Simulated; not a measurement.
# SiC (Moissanite 3C) (F-43m): settings compared

The runs below take SiC (Moissanite 3C) through single point, relaxation of cell and atoms, with PBE, revPBE+D3(BJ).

Everything below comes from runs of the program. Logs are shortened: lines on timing, memory, paths and dates and some standing lists are left out, and cuts for length are marked.

**Measured values to compare with.**

From “Insight into the structural, elastic and electronic properties of a new orthorhombic 6O-SiC polytype”, 2020, pmc:7200658, for a bulk crystal of SiC: band gap 2.4 eV (indirect).

The results are compared with them further down.

**1. The crystal as given**

Symmetry: F-43m, No. 216, cubic system. The conventional cell has a = 4.358 Å, b = 4.358 Å, c = 4.358 Å, α = 90.00°, β = 90.00°, γ = 90.00°. Si (site symmetry -43m) is surrounded by 4 C at 1.89 Å. C (site symmetry -43m) is surrounded by 4 Si at 1.89 Å.

**2. Single point, PBE**

input.yaml reads:

```yaml
crystal:
  lattice:
    - [0.0, 2.179, 2.179]
    - [2.179, 0.0, 2.179]
    - [2.179, 2.179, 0.0]
  atoms:
    - { symbol: Si, position: [0.0, 0.0, 0.0] }
    - { symbol: C, position: [0.75, 0.75, 0.75] }
kpoints:
  mp_grid: { grid: [10, 10, 10] }
scf:
  occupations: { method: gaussian, width: 0.011 }
hamiltonian:
  xc: pbe
  pseudopotentials: { kind: all_electron, lapw: { basis_error: 0.001 } }
output:
  forces: true
  stress: true
  eigenvalues: true
```

Potentials or basis: all-electron LAPW, scalar-relativistic.

Launch:

```
$ dft run input.yaml --threads 1 --pin off --max-ram 3072MiB --backend cpu --events-out ev --progress --plain --runs-dir out
```

Standard output:

```text
Warning: RAYON_NUM_THREADS=1 ignored (pool sized by the plan → 1); use --threads N
LAPW: plane waves up to 9.567 Å⁻¹, error target 1.0e-3 eV per atom; small_component_spin mean_spin; C in spheres of 0.886 Å, 6 of its electrons in bands, Dirac shells []; Si in spheres of 1.001 Å, 12 of its electrons in bands, Dirac shells [] (how accurate: hamiltonian.pseudopotentials.lapw.basis_error, Limitations)
Engine: dft, x86_64-unknown-linux-gnu
Pseudopotentials: kind: all_electron
Pseudopotential: Si, LAPW, valence charge 12, lapw/all_electron/scalar/gaussian/Si, Koelling and Harmon's equation, gaussian nucleus
Pseudopotential: C, LAPW, valence charge 6, lapw/all_electron/scalar/gaussian/C, Koelling and Harmon's equation, gaussian nucleus
Functional definition: PBE
  parameter kappa = 0.804
  parameter beta = 0.06672455060314922
  exchange = pbe_x(kappa = kappa, mu = beta*pi^2/3)
  correlation = pbe_c(beta = beta)
Crystal: 2 atoms, lattice volume = 20.692 Å³
Basis set: ecut = 348.74629603865964 eV, 331 PW (Γ), exchange–correlation at level 2
Bands: 13, of which v1, the nominal top of the filled ones, is band 9 counted from 1 (8 counted from 0)
Symmetry: 24 space group operations
Space group: F-43m (ITA 216), of the structure as read, at distance tolerance 2.7e-5 Å
k-points: 47 of 1000 (time reversal used)
Non-local potential: Si, projectors of the file, none
Non-local potential: C, projectors of the file, none
Initial density: superposition of atomic densities (chi_scale 0.1, normalization cell, long waves kept (reshape's long-wave potential 0.00 eV rms))
Initial wavefunctions: plane waves of lowest kinetic energy (no species holds an atomic orbital)
Functional: x = pbe(κ = 0.804, μ = 0.2195149727645171), c = pbe(β = 0.06672455060314922)
iter 1 solved again at ethr=2.70e-2 eV; its pass at ethr=1.00e-1 eV (dr2=4.86e0 eV) is discarded
SCF iter   1: F=—  HF=-8931.375305 eV  |F-HF|=—  |Δ(HF+E_count)|=         —  Δρ=1.41e-1  dr2=4.86e0  ethr=2.70e-2  ⟨swp⟩=2.0  Hψ=4294  notcnv=0
preconditioner: auto → none  [insulator: Δε(μ)=3.486 eV  Ē_g=14.817 eV  σ=0.011 eV  W_gap=1.00  n_scr=8 (ndim 8)  ℏωp=23.1 eV  f_vac=0.000  D(μ)=0.00/eV (n_scr^D=0)  ε∞_Penn≈3.4]
iter 2 solved again at ethr=1.03e-3 eV; its pass at ethr=2.70e-2 eV (dr2=1.86e-1 eV) is discarded
SCF iter   2: F=—  HF=-8929.635103 eV  |F-HF|=—  |Δ(HF+E_count)|=    1.74e0  Δρ=3.73e-2  dr2=1.87e-1  ethr=1.03e-3  ⟨swp⟩=2.0  Hψ=3325  notcnv=0
SCF iter   3: F=—  HF=-8929.536703 eV  |F-HF|=—  |Δ(HF+E_count)|=         —  Δρ=1.67e-2  dr2=3.57e-2  ethr=1.03e-3  ⟨swp⟩=3.0  Hψ=1922  notcnv=0
the basis was enlarged: its passes take 196.0 KiB over the memory plan, 1 of 1 planned eigensolver slots
SCF iter   4: F=—  HF=-8929.534556 eV  |F-HF|=—  |Δ(HF+E_count)|=   2.15e-3  Δρ=1.14e-3  dr2=2.16e-4  ethr=1.98e-4  ⟨swp⟩=2.0  Hψ=1654  notcnv=0
SCF iter   5: F=—  HF=-8929.534590 eV  |F-HF|=—  |Δ(HF+E_count)|=   3.40e-5  Δρ=1.92e-4  dr2=3.60e-6  ethr=1.20e-6  ⟨swp⟩=3.0  Hψ=1776  notcnv=0
SCF iter   6: F=—  HF=-8929.534597 eV  |F-HF|=—  |Δ(HF+E_count)|=   6.22e-6  Δρ=4.91e-5  dr2=3.28e-7  ethr=2.00e-8  ⟨swp⟩=3.0  Hψ=1652  notcnv=0
SCF iter   7: F=-8929.534597 eV  HF=-8929.534597 eV  |F-HF|=7.11e-10  |Δ(HF+E_count)|=   9.18e-8  Δρ=3.64e-6  dr2=1.26e-9  ethr=1.82e-9  ⟨swp⟩=3.0  Hψ=1617  notcnv=0
SCF 1 converged in 7 iterations: F = -8929.534597 eV  dr2 = 1.26e-9
SCF converged after 7 iterations
Free energy (F): -8929.534597 eV
Harris-Foulkes:  -8929.534597 eV  (|F-HF|=7.11e-10)
Internal energy: -8929.534597 eV  (E = F + TS)
E sigma→0 (E₀):  -8929.534597 eV
Fermi energy:    11.438232 eV
--- Per-component energies (eV) ---
  E_band       = -1182.084685
  E_kinetic    = 8948.847381
  E_xc         = -717.540119
  E_electrostatic = -17160.841858  (all electrons and nuclei)
  E_smearing   = -0.000000  (= −TS)
  E_closure    = 0.000000  (closes the sum)
  E_atoms      = -8914.489707  (free atoms, spherical and without spin; not in F)
  Σ components = -8929.534597   (vs F -8929.534597, Δ=0.00e0)
  Basis errors (estimates in eV, not in F): energy 5.4e-4 per atom: plane waves 4.9e-4 (3.0e-4 summed), levels above the bands 0.0e0, relativity 2.1e-8, radial functions 5.6e-5, core shells 1.2e-13; eigenvalues (radial functions only) 4.1e-6; not estimated: angular momenta, meshes, grids; target (lapw.basis_error) 1.0e-3; muffin-tin radii C 0.886 Å, Si 1.001 Å
--- Forces (eV/Å), atoms counted from 1 ---
  atom   1  Si    -0.00000000     0.00000000     0.00000000
  atom   2  C      0.00000000    -0.00000000     0.00000000
  max |Σ_I F_I| component: 1.85e-17 eV/Å
--- Stress (GPa, compression-positive) ---
        3.281756       0.000000      -0.000000
        0.000000       3.281756       0.000000
       -0.000000       0.000000       3.281756
  P = ⅓ Tr σ = 3.2818 GPa (32.818 kbar)
--- Band table (eV; the first three rows and the last of 47) ---
  k-point 0: bands = ["-252.7966", "-122.3948", "-78.4359", "-78.4359", "-78.4359", "-4.6459", "10.7590", "10.7590", "10.7590", "16.9819", "18.0619", "18.0619", "18.0619"]
  k-point 1: bands = ["-252.7966", "-122.3948", "-78.4360", "-78.4359", "-78.4359", "-4.4505", "9.7498", "10.6251", "10.6251", "17.2450", "18.3050", "18.3050", "18.3345"]
  k-point 2: bands = ["-252.7966", "-122.3947", "-78.4365", "-78.4360", "-78.4360", "-3.8731", "7.6298", "10.3178", "10.3178", "16.9570", "18.6642", "18.6642", "19.5336"]
  k-point 46: bands = ["-252.7966", "-122.3946", "-78.4372", "-78.4369", "-78.4366", "0.5791", "3.6212", "5.9636", "6.1852", "15.4436", "18.8122", "20.7854", "21.9569"]
```

Run time: 13 s. Hardware: 1 thread of Intel Xeon at 2.50GHz (Skylake/Cascade Lake), shared host; peak memory 0.27 GiB.

Results:

```
Free energy            : -8929.5346 eV
Pressure               : 3.3 GPa
Band gap on the k mesh : 1.36 eV, indirect (least direct gap 4.55 eV)
```

Levels at points of the mesh, in eV from the valence-band top:
```
             k point  band 6  band 7  band 8  band 9  band 10  band 11  band 12  band 13
  (0.00, 0.00, 0.00)  -15.40    0.00    0.00    0.00     6.22     7.30     7.30     7.30
 (0.00, 0.00, -0.50)  -11.84   -8.54   -1.05   -1.05     5.43     7.22     7.22    10.05
(0.00, -0.50, -0.50)  -10.39   -7.80   -3.19   -3.19     1.36     4.32    14.02    14.02
```

**3. Single point, PBE**

Changes to input.yaml since step 2:

```diff
@@ -11,3 +11,3 @@
 scf:
-  occupations: { method: gaussian, width: 0.011 }
+  occupations: { method: gaussian, width: 0.025 }
 hamiltonian:
```

Potentials or basis: all-electron LAPW, scalar-relativistic.

Launch:

```
$ dft run input.yaml --threads 1 --pin off --max-ram 3072MiB --backend cpu --events-out ev --progress --plain --runs-dir out
```

Standard output:

```text
Warning: RAYON_NUM_THREADS=1 ignored (pool sized by the plan → 1); use --threads N
LAPW: plane waves up to 9.567 Å⁻¹, error target 1.0e-3 eV per atom; small_component_spin mean_spin; C in spheres of 0.886 Å, 6 of its electrons in bands, Dirac shells []; Si in spheres of 1.001 Å, 12 of its electrons in bands, Dirac shells [] (how accurate: hamiltonian.pseudopotentials.lapw.basis_error, Limitations)
[... 9 set-up lines as earlier in the session ...]
Crystal: 2 atoms, lattice volume = 20.692 Å³
Basis set: ecut = 348.74629603865964 eV, 331 PW (Γ), exchange–correlation at level 2
Bands: 13, of which v1, the nominal top of the filled ones, is band 9 counted from 1 (8 counted from 0)
[... 2 set-up lines as earlier in the session ...]
k-points: 47 of 1000 (time reversal used)
[... 5 set-up lines as earlier in the session ...]
iter 1 solved again at ethr=2.70e-2 eV; its pass at ethr=1.00e-1 eV (dr2=4.86e0 eV) is discarded
[... 10 lines left out ...]
SCF 1 converged in 7 iterations: F = -8929.534597 eV  dr2 = 1.26e-9
SCF converged after 7 iterations
Free energy (F): -8929.534597 eV
Harris-Foulkes:  -8929.534597 eV  (|F-HF|=7.39e-10)
Internal energy: -8929.534597 eV  (E = F + TS)
E sigma→0 (E₀):  -8929.534597 eV
Fermi energy:    11.438232 eV
--- Per-component energies (eV) ---
  E_band       = -1182.084690
  E_kinetic    = 8948.847387
  E_xc         = -717.540120
  E_electrostatic = -17160.841864  (all electrons and nuclei)
  E_smearing   = -0.000000  (= −TS)
  E_closure    = 0.000000  (closes the sum)
  E_atoms      = -8914.489707  (free atoms, spherical and without spin; not in F)
  Σ components = -8929.534597   (vs F -8929.534597, Δ=0.00e0)
  Basis errors (estimates in eV, not in F): energy 5.4e-4 per atom: plane waves 4.9e-4 (3.0e-4 summed), levels above the bands 0.0e0, relativity 2.1e-8, radial functions 5.6e-5, core shells 1.2e-13; eigenvalues (radial functions only) 4.1e-6; not estimated: angular momenta, meshes, grids; target (lapw.basis_error) 1.0e-3; muffin-tin radii C 0.886 Å, Si 1.001 Å
--- Forces (eV/Å), atoms counted from 1 ---
  atom   1  Si    -0.00000000     0.00000000    -0.00000000
  atom   2  C      0.00000000    -0.00000000    -0.00000000
  max |Σ_I F_I| component: 3.70e-17 eV/Å
--- Stress (GPa, compression-positive) ---
        3.281756      -0.000000       0.000000
       -0.000000       3.281756      -0.000000
        0.000000      -0.000000       3.281756
  P = ⅓ Tr σ = 3.2818 GPa (32.818 kbar)
--- Band table (eV; the first three rows and the last of 47) ---
  k-point 0: bands = ["-252.7966", "-122.3948", "-78.4359", "-78.4359", "-78.4359", "-4.6459", "10.7590", "10.7590", "10.7590", "16.9819", "18.0619", "18.0619", "18.0619"]
  k-point 1: bands = ["-252.7966", "-122.3948", "-78.4360", "-78.4359", "-78.4359", "-4.4505", "9.7498", "10.6251", "10.6251", "17.2450", "18.3050", "18.3050", "18.3345"]
  k-point 2: bands = ["-252.7966", "-122.3947", "-78.4365", "-78.4360", "-78.4360", "-3.8731", "7.6298", "10.3178", "10.3178", "16.9570", "18.6642", "18.6642", "19.5336"]
  k-point 46: bands = ["-252.7966", "-122.3946", "-78.4372", "-78.4369", "-78.4366", "0.5791", "3.6212", "5.9636", "6.1852", "15.4436", "18.8122", "20.7854", "21.9569"]
```

Wall time 10 s (1 thread of Intel Xeon at 2.50GHz (Skylake/Cascade Lake), shared host); peak memory 0.27 GiB.

Results:

```
Free energy            : -8929.5346 eV
Pressure               : 3.3 GPa
Band gap on the k mesh : 1.36 eV, indirect (least direct gap 4.55 eV)
```

Levels at points of the mesh, in eV from the valence-band top:
| k point | band 7 | band 8 | band 9 | band 10 | band 11 | band 12 |
| --- | --- | --- | --- | --- | --- | --- |
| (0.00, 0.00, 0.00) | 0.00 | 0.00 | 0.00 | 6.22 | 7.30 | 7.30 |
| (0.00, 0.00, -0.50) | -8.54 | -1.05 | -1.05 | 5.43 | 7.22 | 7.22 |
| (0.00, -0.50, -0.50) | -7.80 | -3.19 | -3.19 | 1.36 | 4.32 | 14.02 |

[end of part 1 of 2]
